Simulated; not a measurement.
# CrB (Cmcm): notebook

Aim: see how the results for CrB move with the level of theory and the settings. Levels: PBEsol, PBEsol+D3(BJ), PBEsol+D3(BJ)-ATM, PBEsol+D4. Tasks: relaxation of cell and atoms.

Program: an electronic-structure code. These are calculated values, not measurements. Logs are shortened: lines on timing, memory, paths and dates and some standing lists are left out, and cuts for length are marked.

### 1 Starting point

The structure is orthorhombic, space group Cmcm (No. 63). The conventional cell has a = 2.969 Å, b = 7.858 Å, c = 2.932 Å, α = 90.00°, β = 90.00°, γ = 90.00°. Around Cr (site symmetry m2m) lie 7 B at 2.18 to 2.28 Å. Around B (site symmetry m2m) lie 2 B at 1.79 Å.

### 2 Relaxation of cell and atoms, PBEsol, collinear spin, ferromagnetic start

input.yaml

```yaml
crystal:
  lattice:
    - [1.4845, -3.929, 0.0]
    - [1.4845, 3.929, 0.0]
    - [0.0, 0.0, 2.932]
  atoms:
    - { symbol: Cr, position: [0.1445, 0.8555, 0.25], spin: 3.0 }
    - { symbol: Cr, position: [0.8555, 0.1445, 0.75], spin: 3.0 }
    - { symbol: B, position: [0.435, 0.565, 0.25] }
    - { symbol: B, position: [0.565, 0.435, 0.75] }
hamiltonian:
  xc: pbesol
  pseudopotentials: { kind: paw }
magnetization:
  spin_polarized: true
kpoints:
  mp_grid: { grid: [10, 10, 9] }
scf:
  occupations: { method: fermi_dirac, width: 0.05 }
output:
  forces: true
  stress: true
  eigenvalues: true
relax:
  f_tol: 0.01
  max_steps: 40
  cell: { stress_tol: 0.05 }
```

Potentials or basis: built-in PAW.

Command:

```
$ dft run input.yaml --threads 2 --pin off --max-ram 5632MiB --backend cpu --events-out ev --progress --plain --runs-dir out
```

The log of the run:

```text
Warning: RAYON_NUM_THREADS=2 ignored (pool sized by the plan → 2); use --threads N
Engine: dft, x86_64-unknown-linux-gnu
Pseudopotentials: kind: paw
Pseudopotential: Cr, paw, valence charge 14, recommended cutoff 420 eV (normal), Cr.paw
Pseudopotential: B, paw, valence charge 3, recommended cutoff 420 eV (normal), B.paw
Functional definition: PBEsol
  exchange = pbesol_x
  correlation = pbesol_c
Crystal: 4 atoms, lattice volume = 34.202 Å³
Basis set: ecut = 420 eV, 637 PW (Γ), exchange–correlation on 60×60×40 points (8 copies of the dense FFT grid, shifted against one another)
Bands: 24, of which v1, the nominal top of the filled ones, is band 17 counted from 1 (16 counted from 0)
Symmetry: 8 space group operations
Space group: Cmcm (ITA 63), of the structure as read, at distance tolerance 3.2e-5 Å
Magnetic group: BNS 63.457 (UNI 555), of the structure as read, at distance tolerance 3.2e-5 Å
k-points: 155 of 900
Non-local potential: Cr, projectors of the file, l = 0: 3, l = 1: 2, l = 2: 3, l = 3: 1
Non-local potential: B, projectors of the file, l = 0: 2, l = 1: 2, l = 2: 1
PAW form: soft (Blöchl's): semilocal exchange-correlation on the pseudo side does not see the compensation charge
PAW frozen core: Cr, regenerated for the run's functional, and the local potential with it (the file was generated under x = pbe(κ = 0.804, μ = 0.2195149727645171), c = pbe(β = 0.06672455060314922))
PAW frozen core: B, regenerated for the run's functional, and the local potential with it (the file was generated under x = pbe(κ = 0.804, μ = 0.2195149727645171), c = pbe(β = 0.06672455060314922))
PAW one-centre angular grid: Cr, 590 points (default); XC on 64 Gauss nodes
PAW one-centre angular grid: B, 110 points (default); XC on 64 Gauss nodes
Initial density: superposition of atomic densities (chi_scale 0.1, normalization cell)
Starting moments: Σ|m| = 6 μB on 2 of 4 sites
Initial wavefunctions: pseudopotential atomic-orbital guess
Functional: x = pbesol(κ = 0.804, μ = 0.12345679012345678), c = pbesol(β = 0.046)
SCF iter   1: F=—  HF=-7011.531806 eV  |F-HF|=—  |Δ(HF+E_count)|=         —  Δρ=2.20e-1 (↑2.20e-1 ↓8.18e-2)  dr2=3.07e1  dr2_m=2.72e0  M=2.839 μB ∫|m|=3.196 μB  β_m=0.30  ethr=3.10e-3  ⟨swp⟩=5.2  Hψ=27404  notcnv=0
Mixer restart at iter 1: flushing history
preconditioner: auto → Kerker (q_TF=auto, 2.726 Å⁻¹)  [metal: Δε(μ)=0.003 eV  Ē_g=8.987 eV  σ=0.050 eV  W_gap=0.02  n_scr=12 (ndim 8)  ℏωp=26.9 eV  f_vac=0.000  D(μ)=2.85/eV (n_scr^D=38)]
spin=Collinear: Kerker preconditioning applied to the charge; magnetization (m = ρ↑ − ρ↓) channel mixes plain (no charge-response kernel on spin).
SCF iter   2: F=—  HF=-7006.541150 eV  |F-HF|=—  |Δ(HF+E_count)|=    4.99e0  Δρ=1.14e-1 (↑1.14e-1 ↓4.82e-2)  dr2=8.48e0  dr2_m=1.02e0  M=2.810 μB ∫|m|=3.228 μB  β_m=0.44  ethr=3.10e-3  ⟨swp⟩=3.0  Hψ=18311  notcnv=0  defer=335
SCF iter   3: F=—  HF=-7004.887775 eV  |F-HF|=—  |Δ(HF+E_count)|=    1.65e0  Δρ=3.54e-2 (↑3.13e-2 ↓3.54e-2)  dr2=2.63e-1  dr2_m=2.56e-1  M=2.424 μB ∫|m|=2.875 μB  β_m=0.72  ethr=3.10e-3  ⟨swp⟩=2.9  Hψ=16207  notcnv=0  defer=324
SCF iter   4: F=—  HF=-7006.384277 eV  |F-HF|=—  |Δ(HF+E_count)|=         —  Δρ=8.44e-2 (↑8.44e-2 ↓7.56e-2)  dr2=3.52e-2  dr2_m=1.99e0  M=0.313 μB ∫|m|=0.528 μB  β_m=1.00  ethr=7.73e-4  ⟨swp⟩=2.4  Hψ=16663  notcnv=0  defer=297
Mixer restart at iter 4: flushing history
SCF iter   5: F=—  HF=-7005.998217 eV  |F-HF|=—  |Δ(HF+E_count)|=   3.86e-1  Δρ=2.21e-2 (↑3.16e-3 ↓2.21e-2)  dr2=1.59e-1  dr2_m=3.64e-2  M=0.162 μB ∫|m|=0.231 μB  β_m=0.72  ethr=1.47e-4  ⟨swp⟩=2.6  Hψ=15951  notcnv=0  defer=291
SCF iter   6: F=—  HF=-7005.982024 eV  |F-HF|=—  |Δ(HF+E_count)|=   1.62e-2  Δρ=1.26e-2 (↑1.26e-2 ↓3.65e-3)  dr2=2.38e-2  dr2_m=1.71e-2  M=0.081 μB ∫|m|=0.117 μB  β_m=0.69  ethr=1.47e-4  ⟨swp⟩=3.5  Hψ=17841  notcnv=0  defer=16
SCF iter   7: F=—  HF=-7005.970095 eV  |F-HF|=—  |Δ(HF+E_count)|=   1.19e-2  Δρ=5.86e-3 (↑3.61e-3 ↓5.86e-3)  dr2=2.56e-3  dr2_m=6.93e-3  M=0.055 μB ∫|m|=0.080 μB  β_m=0.84  ethr=6.99e-5  ⟨swp⟩=2.0  Hψ=15508  notcnv=0  defer=31
SCF iter   8: F=—  HF=-7005.969117 eV  |F-HF|=—  |Δ(HF+E_count)|=   9.78e-4  Δρ=1.25e-3 (↑1.25e-3 ↓6.43e-4)  dr2=1.45e-4  dr2_m=2.77e-4  M=0.013 μB ∫|m|=0.018 μB  β_m=0.92  ethr=7.53e-6  ⟨swp⟩=2.1  Hψ=11689  notcnv=0  defer=31
SCF iter   9: F=—  HF=-7005.969087 eV  |F-HF|=—  |Δ(HF+E_count)|=   2.97e-5  Δρ=4.61e-4 (↑3.11e-4 ↓4.61e-4)  dr2=9.14e-6  dr2_m=4.63e-5  M=0.004 μB ∫|m|=0.006 μB  β_m=0.96  ethr=4.27e-7  ⟨swp⟩=2.4  Hψ=11794  notcnv=0  defer=31
SCF iter  10: F=—  HF=-7005.969093 eV  |F-HF|=—  |Δ(HF+E_count)|=   5.68e-6  Δρ=6.31e-5 (↑6.31e-5 ↓1.27e-5)  dr2=1.31e-6  dr2_m=3.19e-7  M=-0.000 μB ∫|m|=0.000 μB  β_m=0.98  ethr=2.69e-8  ⟨swp⟩=2.6  Hψ=12301  notcnv=0  defer=31
[... 106 lines left out ...]
eigensolver tolerance schedule: the retry pair's looser diagonalisation over-reported the residual by 61576.60 of it (diagonalisation noise at 0.36 of the residual, at the tolerance the schedule requests for it); recorded, not acted on — ethr = c·dr2/N_el stays at c = 1.0e-1
preconditioner: auto → none  [metal: Δε(μ)=0.002 eV  Ē_g=7.288 eV  σ=0.050 eV  W_gap=0.01  n_scr=4 (ndim 8)  ℏωp=27.6 eV  f_vac=0.000  D(μ)=2.60/eV (n_scr^D=26)]
SCF iter   2: F=—  HF=-7006.048954 eV  |F-HF|=—  |Δ(HF+E_count)|=   9.54e-7  Δρ=3.14e-7 (↑3.14e-7 ↓1.64e-7)  dr2=5.89e-11  dr2_m=4.21e-12  M=0.000 μB ∫|m|=0.000 μB  β_m=0.36  ethr=1.00e-12  ⟨swp⟩=2.8  Hψ=14032  notcnv=0
SCF iter   3: F=—  HF=-7006.048954 eV  |F-HF|=—  |Δ(HF+E_count)|=  4.18e-11  Δρ=1.73e-7 (↑1.56e-7 ↓1.73e-7)  dr2=5.23e-12  dr2_m=3.75e-12  M=0.000 μB ∫|m|=0.000 μB  β_m=0.68  ethr=1.00e-12  ⟨swp⟩=1.4  Hψ=7771  notcnv=0
SCF iter   4: F=—  HF=-7006.048954 eV  |F-HF|=—  |Δ(HF+E_count)|=  6.00e-11  Δρ=1.89e-7 (↑1.33e-7 ↓1.89e-7)  dr2=4.40e-11  dr2_m=3.05e-13  M=0.000 μB ∫|m|=0.000 μB  β_m=0.78  ethr=1.00e-12  ⟨swp⟩=1.0  Hψ=7440  notcnv=0
SCF iter   5: F=-7006.048954 eV  HF=-7006.048954 eV  |F-HF|=0.00e0  |Δ(HF+E_count)|=  1.09e-11  Δρ=6.21e-8 (↑5.48e-8 ↓6.21e-8)  dr2=3.90e-12  dr2_m=7.30e-15  M=0.000 μB ∫|m|=0.000 μB  ethr=1.00e-12  ⟨swp⟩=2.0  Hψ=18953  notcnv=0
the starting moments were not kept: the SCF closed with an absolute magnetisation of 2.4e-7 μB, where they sum to 6 μB in size (2 sites). That is at most 0.1 of that sum. Measured as dr2_m measures the in/out step, that magnetisation stands 2.7e-14 eV from none, at or under the dr2_threshold of 4.0e-11 eV: it is no larger than a step whose dr2_m would equal this threshold.
SCF 8 converged in 5 iterations: F = -7006.048954 eV  dr2 = 3.90e-12
relax step   8: F+E_penalty+E_count = -7006.04895428 eV  Δ(F+E_penalty+E_count) = +5.813e-6 eV  max|allowed force component| = 5.692e-4 eV/Å  Δτ_max = 0.0000 Å  P = -0.002 GPa  Ω = 32.543 Å³  stress off target by 2.60e-2 GPa  SCF on the basis re-selected at this cell (its energy is not comparable with the rows above)  (5 SCF iters)
basis re-selected at this cell: Δ(F+E_penalty+E_count) = +5.813e-6 eV, ΔP = -0.000 GPa vs the last step (what re-selecting the basis moved, of the pressure what is left beyond the Pulay correction that the steps carried, after the strain that the cell walked since its last selection, with what the two solves' SCF thresholds leave and, on support functions, any second-order correction that the steps lacked; it is no measure of the basis error at this ecutwfc). This SCF's stress stands 2.60e-2 GPa from its target on what of the cell is left free (relax.cell.stress_tol is 5.00e-2 GPa) and its largest allowed force component is 5.69e-4 eV/Å (relax.f_tol is 1.00e-2 eV/Å): within both
SCF converged after 5 iterations
Magnetization: 0.0000 μB (17.0000 up, 17.0000 down)
Absolute magnetization: 0.0000 μB (∫|ρ↑−ρ↓|, with the PAW one-centre terms)
Spin contamination: 0.0000 ħ² per cell (⟨S²⟩ above its minimum at these occupations)
Per-site moments (μB) at R_I (Å): [(9.859262326668434e-8, 0.8823045598567375), (9.859262322585286e-8, 0.8823045598567375), (-8.011299392073074e-9, 0.7288804553998082), (-8.011299347672655e-9, 0.7288804553998082)]
Free energy (F): -7006.048954 eV
Harris-Foulkes:  -7006.048954 eV  (|F-HF|=0.00e0)
Internal energy: -7006.027407 eV  (E = F + TS)
E sigma→0 (E₀):  -7006.038180 eV
Entropy (-TS):   -0.021548 eV (-5.387 meV/atom)
Fermi energy:    18.657459 eV
--- Per-component energies (eV) ---
  E_band       = -252.384138
  E_kinetic    = 792.921764
  E_local      = -2588.978095  (includes V_loc(G=0)·N_el)
  E_nonlocal   = 182.009538
  E_hartree    = 1141.378655
  E_xc         = -346.556418
  E_vxc        = -438.443039  (∫ρ·V_xc dr)
  E_paw        = -2485.033006  (= ΣΔE_a)
  E_vpaw       = -482.652105  (= ΣTr[D̂ρ^β])
  E_aug_tail   = 0.000617  (compensation charges beyond the density's cutoff)
  E_ewald      = -3702.119882
  E_core_change = 0.349421  (= ΣΔE_core)
  E_smearing   = -0.021548  (= −TS)
  E_closure    = -0.000000  (closes the sum)
  Σ components = -7006.048954   (vs F -7006.048954, Δ=0.00e0)
--- Forces (eV/Å), atoms counted from 1 ---
  atom   1  Cr     0.00000000     0.00056915    -0.00000000
  atom   2  Cr     0.00000000    -0.00056915     0.00000000
  atom   3  B      0.00000000     0.00035401    -0.00000000
  atom   4  B      0.00000000    -0.00035401     0.00000000
  max |Σ_I F_I| component: 5.55e-17 eV/Å
--- Stress (GPa, compression-positive) ---
        0.012631      -0.000000       0.000000
       -0.000000       0.006345      -0.000000
        0.000000      -0.000000      -0.026014
  P = ⅓ Tr σ = -0.0023 GPa (-0.023 kbar)
--- Band table (eV; the first three rows and the last of 310) ---
  k-point 0 ↑: bands = ["-53.0998", "-52.9678", "-24.7641", "-24.5740", "-24.5567", "-24.4211", "-24.3272", "-24.3002", "5.1839", "11.3060", "14.5697", "14.8299", "15.2975", "15.3159", "16.7483", "17.8623", "18.3782", "18.5199", "19.0661", "19.3342", "19.8287", "22.7208", "23.7590", "24.5650"]
  k-point 1 ↑: bands = ["-53.0941", "-52.9701", "-24.7497", "-24.5872", "-24.5507", "-24.4232", "-24.3526", "-24.3106", "5.3748", "11.4671", "13.9758", "14.6845", "15.1951", "15.7407", "16.5891", "17.5022", "18.5501", "18.5528", "19.1055", "19.3205", "19.9306", "22.6921", "23.8142", "25.0809"]
  k-point 2 ↑: bands = ["-53.0785", "-52.9773", "-24.7099", "-24.6179", "-24.5338", "-24.4298", "-24.4174", "-24.3417", "5.9322", "11.8033", "12.7145", "14.9819", "14.9950", "15.9956", "16.1446", "16.7130", "18.7555", "18.9525", "19.2317", "19.3299", "20.1833", "22.4747", "24.0102", "26.1411"]
  k-point 154 ↓: bands = ["-53.0248", "-53.0149", "-24.8005", "-24.7897", "-24.4916", "-24.4542", "-24.3303", "-24.3249", "8.4377", "9.5817", "12.8180", "13.8919", "16.0262", "16.1463", "16.2455", "16.8275", "17.7171", "18.3164", "18.8347", "19.1780", "19.9831", "20.2213", "25.2897", "26.0995"]
--- Relaxed structure (6 steps of the walk, 6 accepted, 2 SCFs on fresh bases) ---
  F+E_penalty+E_count = -7006.04895428 eV   max|allowed force component| = 5.692e-4 eV/Å   (the final SCF, on the basis selected at the relaxed cell)
  cell:  # Å, volume = 32.5428 Å³
    - [1.447248141947942, -3.8861969613211254, 3.162302541679012e-18]
    - [1.447248141947942, 3.8861969613211254, 3.1623025416790234e-18]
    - [6.24578716888035e-18, 4.24030417844731e-33, 2.8930611436481786]
  atoms:
    - { symbol: Cr, position: [0.14542334822203018, 0.8545766517779698, 0.25000000000000006] }
    - { symbol: Cr, position: [0.8545766517779698, 0.14542334822203018, 0.7500000000000001] }
    - { symbol: B, position: [0.43471897040063134, 0.5652810295993685, 0.25000000000000006] }
    - { symbol: B, position: [0.5652810295993685, 0.43471897040063134, 0.7500000000000001] }
```

Run time: 2.9 min. Hardware: 2 threads of Intel Xeon at 2.50GHz (Skylake/Cascade Lake), shared host; peak memory 0.52 GiB.

What came out:

- Free energy: -7006.0490 eV
- Relaxed volume: 8.14 Å³/atom
- Relaxed cell: a = 4.147 Å, b = 4.147 Å, c = 2.893 Å, α = 90.00°, β = 90.00°, γ = 139.15°
- Space group after relaxing (to 0.05 Å): Cmcm (No. 63)
- Energy gained by relaxing: 20.0 meV/atom
- Ionic steps: 8
- Pressure after relaxing: 0.0 GPa
- Band gap on the k mesh: none (metal or under the smearing width)
- Net moment: 0.00 μB per cell
- Absolute moment: 0.00 μB per cell

The path:
| step | energy change (eV) | largest force (eV/Å) | volume (Å³) |
| --- | --- | --- | --- |
| 1 | 0.0000 | 0.0379 | 34.20 |
| 2 | -0.0721 | 0.0973 | 33.06 |
| 3 | -0.0814 | 0.0246 | 32.51 |
| 4 | -0.0814 | 0.0114 | 32.55 |
| 5 | -0.0814 | 0.0046 | 32.55 |
| 6 | -0.0799 | 0.0041 | 32.55 |
| 7 | -0.0799 | 0.0006 | 32.54 |
| 8 | -0.0799 | 0.0006 | 32.54 |

Final structure:
```
Cr B
1.0
     1.44725   -3.88620    0.00000
     1.44725    3.88620    0.00000
     0.00000    0.00000    2.89306
Cr B
2 2
Direct
  0.14542 0.85458 0.25000
  0.85458 0.14542 0.75000
  0.43472 0.56528 0.25000
  0.56528 0.43472 0.75000
```

Levels at points of the mesh, in eV from the Fermi level:
Spin up:
```
             k point  band 14  band 15  band 16  band 17  band 18  band 19  band 20  band 21
  (0.00, 0.00, 0.00)    -3.34    -1.91    -0.80    -0.28    -0.14     0.41     0.68     1.17
 (0.00, -0.50, 0.00)    -3.16    -2.18    -1.63    -0.37    -0.16     0.84     0.90     1.18
(-0.50, -0.50, 0.00)    -3.16    -2.25    -0.63    -0.29     0.44     0.81     0.93     1.48
```
Spin down:
```
             k point  band 14  band 15  band 16  band 17  band 18  band 19  band 20  band 21
  (0.00, 0.00, 0.00)    -3.34    -1.91    -0.80    -0.28    -0.14     0.41     0.68     1.17
 (0.00, -0.50, 0.00)    -3.16    -2.18    -1.63    -0.37    -0.16     0.84     0.90     1.18
(-0.50, -0.50, 0.00)    -3.16    -2.25    -0.63    -0.29     0.44     0.81     0.93     1.48
```

Caveat: the starting moments collapsed, and a magnetic state may lie lower; the plane-wave basis is chosen anew once the cell has moved, so the energies of steps on either side of that aren't comparable; the PAW data sets come from PBE, with cores solved anew for the run's functional, which leaves a small shift of forces and pressure; the starting moments weren't kept.

### 3 Relaxation of cell and atoms, PBEsol+D3(BJ), collinear spin, ferromagnetic start

Changes to input.yaml since step 2:

```diff
@@ -13,2 +13,3 @@
   pseudopotentials: { kind: paw }
+  dispersion: d3bj
 magnetization:
```

Potentials or basis: built-in PAW.

Command:

```
$ dft run input.yaml --threads 2 --pin off --max-ram 5632MiB --backend cpu --events-out ev --progress --plain --runs-dir out
```

It took 2.8 min on 2 threads of Intel Xeon at 2.50GHz (Skylake/Cascade Lake), shared host; peak memory 0.53 GiB.

It converged, with:

| Item | Value |
| --- | --- |
| Free energy | -7007.4492 eV |
| Relaxed volume | 7.96 Å³/atom |
| Relaxed cell | a = 4.119 Å, b = 4.119 Å, c = 2.873 Å, α = 90.00°, β = 90.00°, γ = 139.20° |
| Space group after relaxing (to 0.05 Å) | Cmcm (No. 63) |
| Energy gained by relaxing | 40.7 meV/atom |
| Ionic steps | 8 |
| Pressure after relaxing | 0.0 GPa |
| Band gap on the k mesh | none (metal or under the smearing width) |
| Net moment | 0.00 μB per cell |
| Absolute moment | 0.00 μB per cell |

The path:
| step | energy change (eV) | largest force (eV/Å) | volume (Å³) |
| --- | --- | --- | --- |
| 1 | 0.0000 | 0.0370 | 34.20 |
| 2 | -0.1468 | 0.1490 | 32.56 |
| 3 | -0.1647 | 0.0384 | 31.78 |
| 4 | -0.1650 | 0.0174 | 31.86 |
| 5 | -0.1650 | 0.0075 | 31.86 |
| 6 | -0.1629 | 0.0069 | 31.86 |
| 7 | -0.1629 | 0.0018 | 31.85 |
| 8 | -0.1629 | 0.0018 | 31.85 |

Final structure:
```cif
data_structure
_symmetry_space_group_name_H-M 'P 1'
_symmetry_Int_Tables_number 1
_cell_length_a 4.1190
_cell_length_b 4.1190
_cell_length_c 2.8733
_cell_angle_alpha 90.000
_cell_angle_beta 90.000
_cell_angle_gamma 139.205
_cell_volume 31.85
loop_
_atom_site_label
_atom_site_type_symbol
_atom_site_fract_x
_atom_site_fract_y
_atom_site_fract_z
_atom_site_occupancy
Cr1 Cr 0.14576 0.85424 0.25000 1
Cr2 Cr 0.85424 0.14576 0.75000 1
B1 B 0.43456 0.56544 0.25000 1
B2 B 0.56544 0.43456 0.75000 1
```

Levels at points of the mesh, in eV from the Fermi level:
Spin up:
```csv
k point,band 15,band 16,band 17,band 18,band 19,band 20
"(0.00, 0.00, 0.00)",-1.96,-0.82,-0.29,-0.14,0.43,0.71
"(0.00, -0.50, 0.00)",-2.26,-1.69,-0.38,-0.16,0.85,0.95
"(-0.50, -0.50, 0.00)",-2.31,-0.65,-0.31,0.46,0.85,0.95
```
Spin down:
```tsv
k point	band 13	band 14	band 15	band 16	band 17	band 18	band 19	band 20	band 21	band 22
(0.00, 0.00, 0.00)	-3.41	-3.41	-1.96	-0.82	-0.29	-0.14	0.43	0.71	1.19	4.16
(0.00, -0.50, 0.00)	-4.58	-3.23	-2.26	-1.69	-0.38	-0.16	0.85	0.95	1.22	3.92
(-0.50, -0.50, 0.00)	-3.75	-3.22	-2.31	-0.65	-0.31	0.46	0.85	0.95	1.52	2.86
```

Caveat: the starting moments collapsed, and a magnetic state may lie lower; the plane-wave basis is chosen anew once the cell has moved, so the energies of steps on either side of that aren't comparable; pairwise dispersion overbinds metals, which lowers pressure and volume; the PAW data sets come from PBE, with cores solved anew for the run's functional, which leaves a small shift of forces and pressure; the starting moments weren't kept.

(Continued in part 2 of 2.)
